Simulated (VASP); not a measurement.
# MgZn3 under changes of volume

One of the cells (15.911 Å³/atom); the others are scaled copies at fixed shape and fractional positions:

```xyz
4
Lattice="3.9926 0.0000 0.0000 0.0000 3.9926 0.0000 0.0000 0.0000 3.9926" Properties=species:S:1:pos:R:3 pbc="T T T"
Zn    0.0000    1.9963    1.9963
Zn    1.9963    0.0000    1.9963
Zn    1.9963    1.9963    0.0000
Mg    0.0000    0.0000    0.0000
```

The cell comes from a database or a generator and needn't be the stable form of this composition.

```yaml
Program: VASP 6.6.1
Functional: PBE
Potentials_or_basis: VASP PAW PBE potentials, release 64 (Zn, Mg)
Cutoff: 520 eV
k_mesh: 7 × 7 × 7
Occupations: fermi-dirac, width 0.05 eV
Spin: no spin polarisation
```

| volume (Å³/atom) | energy over the lowest point (meV/atom) | pressure (GPa) |
| --- | --- | --- |
| 14.663 | 43.74 | 8.8 |
| 14.975 | 28.63 | 6.8 |
| 15.287 | ? | ? |
| 15.911 | 3.26 | 2.1 |
| 16.223 | 0.44 | 0.8 |
| 16.535 | 0.00 | -0.3 |

Q: What does the run at 15.287 Å³/atom give?

A: Energy over the lowest point 17.06 meV/atom; pressure 5.1 GPa.

Worked out: A Birch-Murnaghan fit of order 3 (a polynomial in V^(-2/3)) to the other rows has its minimum at 16.44 Å³/atom with B0 = V·E''(V) = 60 GPa and B' = 4.2. It gives 17.07 meV/atom at 15.287 Å³/atom, against the run's 17.06, and -dE/dV = 5.1 GPa, against 5.1.

Energies are extrapolated to zero smearing.

Run times: 5 timed runs behind this (PBE equation of state; inputs of 4 atoms) took 14 to 16 s of wall time each (median 15 s), on one MPI rank of Intel Xeon 6975P-C (Granite Rapids). Launch command: `mpirun -np 1 vasp_std > vasp.out`. The hosts were shared, so the times are rough.
